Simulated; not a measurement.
Runs of the program on SiO2. Symmetry: P3_121, No. 152, trigonal system. Conventional cell: a = 4.915 Å, b = 4.915 Å, c = 5.431 Å, α = 90.00°, β = 90.00°, γ = 120.00°. Around Si (site symmetry 2) lie 4 O at 1.61 to 1.62 Å. Around O (site symmetry 1) lie 2 Si at 1.61 to 1.62 Å. The cell comes from a database or a generator and needn't be the stable form of this composition.

```tsv
task	level	cell	points for each segment of the path	gap on the mesh (eV)	pressure (GPa)	relaxed volume (Å³/atom)	largest force (eV/Å)
band structure	BLYP	as given	10	6.01	(b)	-	0.27
relaxation of cell and atoms	revPBE	relaxed	-	5.73	0.0	13.88	-
band structure	LDA	as given	10	5.71	-2.0	-	(a)
relaxation of cell and atoms	revPBE+D3(BJ)	relaxed	-	6.02	0.0	12.39	-
relaxation of cell and atoms	BLYP	relaxed	-	(c)	0.0	13.88	-
```

Alike in all rows: potentials or basis built-in PAW; no spin polarisation; k mesh 6 × 6 × 5; cutoff (eV) 420; smearing fermi-dirac 0.05 eV.

Task: Fill in the values left out.

Result: (a) 0.06; (b) 7.0; (c) 5.60.

Caveats: the PAW data sets come from PBE, with cores solved anew for the run's functional, which leaves a small shift of forces and pressure; odd divisions of the mesh miss points on the zone boundary, where band edges often lie, so the gap on the mesh can be too wide (some runs); the plane-wave basis is chosen anew once the cell has moved, so the energies of steps on either side of that aren't comparable (some runs).

A k mesh can miss the band edges.

Runs at the PBE level aren't shown here.

Wall times with 9 atoms in the input: BLYP band structure, 12 s; LDA band structure, 18 s; revPBE+D3(BJ) cell relaxation, 32 s; revPBE cell relaxation, 34 s; BLYP cell relaxation, 42 s. They ran on 4 threads of Arm Neoverse V1. Launch command: `dft run input.yaml --threads 4 --pin off --max-ram 11264MiB --backend cpu --events-out ev --progress --plain --runs-dir out`. The times give a sense of scale, and aren't a controlled comparison. The hosts were shared, and the program was a development build.
